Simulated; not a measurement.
CrAgS2 (R3m); U = 5 eV on Cr d.

```
Cr Ag S
1.0
     1.74870    1.00961    6.82700
    -1.74870    1.00961    6.82700
     0.00000   -2.01922    6.82700
Cr Ag S
1 1 2
Cartesian
  0.0000 0.0000 0.0000
  0.0000 0.0000 3.1950
  0.0000 0.0000 5.5565
  0.0000 0.0000 15.0351
```

Geometry: a measured structure from COD (the entry's cell lengths or inner coordinates differ somewhat from later room-temperature determinations); nothing is relaxed.

Functional, mesh and filling: LDA, 11×11×11 k mesh, Fermi–Dirac smearing of 0.08 eV. LAPW is all-electron LAPW. Site moments are integrated in spheres about the atoms. Start moments (μB): Cr1 3. DFT+U (Dudarev's form): U = 5.0 eV on Cr d.

Iteration by iteration:

| iteration | Harris–Foulkes energy less the last (meV) | density residual (eV) | M (μB) | ∫|m| (μB) |
| --- | --- | --- | --- | --- |
| 1 | -1287.085 | 3.5e+00 | 3.0000 | 3.5116 |
| 2 | -19.362 | 1.4e+00 | 3.0054 | 4.1478 |
| 3 | -37.933 | 7.1e-01 | 3.0004 | 4.1177 |
| 4 | 12.666 | 3.2e-01 | 3.0006 | 4.1185 |
| 5 | 27.307 | 9.3e-02 | 3.0009 | 4.1205 |
| 6 | 26.751 | 8.2e-03 | 3.0007 | 4.0777 |
| 7 | 16.111 | 4.9e-03 | 3.0007 | 4.0698 |
| 8 | 9.841 | 2.7e-03 | 3.0009 | 4.0686 |
| 9 | 6.689 | 4.1e-04 | 3.0006 | 4.0415 |
| 10 | 4.310 | 1.5e-04 | 3.0007 | 4.0404 |
| 11 | 2.960 | 6.7e-05 | 3.0007 | 4.0268 |
| 12 | 1.993 | 4.0e-05 | 3.0006 | 4.0188 |
| 13 | 1.345 | 9.2e-05 | 3.0006 | 4.0102 |
| 14 | 0.941 | 9.9e-06 | 3.0006 | 4.0054 |
| 15 | 0.663 | 1.6e-05 | 3.0006 | 3.9996 |
| 16 | 0.471 | 1.2e-05 | 3.0006 | 3.9950 |
| 17 | 0.070 | 3.3e-05 | 3.0006 | 3.9775 |
| 18 | 0.009 | 2.5e-06 | 3.0006 | 3.9653 |
| 19 | 0.002 | 4.0e-07 | 3.0006 | 3.9656 |
| 20 | 0.000 | 1.8e-07 | 3.0006 | 3.9660 |
| 21 | 0.000 | 9.0e-08 | 3.0006 | 3.9661 |

Site moments (μB): Cr1 3.32, Ag2 -0.04, S3 -0.19, S4 -0.14. Cell moment 3.00 μB.

These are results for the start and cell typed. The real compound can order otherwise, in a larger cell, or not at all, since semilocal functionals without spin fluctuations often overstate magnetism; near a collapse of the moment, mesh and smearing move it by tens of per cent.

Timing: the run behind this (4 atoms in its input) took 6.3 min of wall time on 2 threads of Intel Xeon Platinum 8175M (Skylake/Cascade Lake), with a peak memory of 1.8 GiB. The command was `dft run input.yaml --threads 2 --pin off --max-ram 6144MiB --backend cpu --events-out ev --progress --plain --runs-dir out`. The host was shared, and the program was a development build.
